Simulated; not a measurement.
A crystal relaxed with r2SCAN+rVV10 in a plane-wave code has space group Im-3m (No. 229) and a = 5.704 Å.

| atom | site | x | y | z |
| --- | --- | --- | --- | --- |
| Xx | 2a | 0.0000 | 0.0000 | 0.0000 |
| F | 12e | 0.0000 | 0.0000 | 0.7243 |

r2SCAN gives a direct gap of 7.34 eV at Γ. HSE06 gives a direct gap of 9.08 eV at Γ. Meshes: r2SCAN 6×6×6, HSE06 4×4×4. r2SCAN's ε∞ is 1.8 in all directions.

Problem. Which element is Xx?
A. Te
B. Se
C. O
D. S

Solution. D. Xx is S: SF6 (Im-3m) from a database structure. Around S lie 6 F at 1.57 Å; around F lie 1 S at 1.57 Å.

The values are computed, spin-unpolarised, and not measurements.

The meshes of the hybrids are coarse, so their gaps aren't converged to the digits shown.

Run times: 7 timed runs behind this (inputs of 7 atoms) needed 2.5 to 32 s of wall time each (median 25 s), on 4 threads of Arm Neoverse V1. The hosts were shared, so the times are rough. The program was a development build.
